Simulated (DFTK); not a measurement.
# TiSi in DFTK: the effect of functional

Crystal: TiSi.

```
Ti Si
1.0
     3.79895    0.00000    0.00000
     0.00000    1.80670    2.13948
     0.00000   -1.80670    2.13948
Ti Si
1 1
Direct
  0.00000 0.04484 0.04484
  0.50000 0.55666 0.55666
```

The cell comes from a database or a generator and needn't be the stable form of this composition.

Alike in all runs:

- Program: DFTK 0.8.2
- Task: single point
- Potentials or basis: SG15 1.2 (PBE)
- Cutoff: 1225 eV
- k mesh: 1 × 2 × 2
- Occupations: fermi-dirac, width 0.05 eV
- Spin: no spin polarisation

One run gave: largest force 0.02 eV/Å. Which functional did it use?
A. PBE0
B. PBE
C. B3LYP
D. HSE12
E. HSE06

B.

```tsv
functional	largest force (eV/Å)
PBE	0.02
HSE06	0.08
HSE12	0.09
PBE0	0.08
B3LYP	0.08
```

Caveats: all runs use coarse meshes; the potentials were made for another functional, which shifts forces and pressure (some runs); this program's HSE differs a little from the usual definition (some runs).

Wall-clock times with 2 atoms in the input: PBE single point, 20 s; HSE06 single point, 2 min; B3LYP single point, 2 min; PBE0 single point, 2 min; HSE12 single point, 2.2 min. They ran on one thread of AMD EPYC 9R45 (Zen 5). This isn't a like-for-like benchmark. The hosts were shared with other jobs.
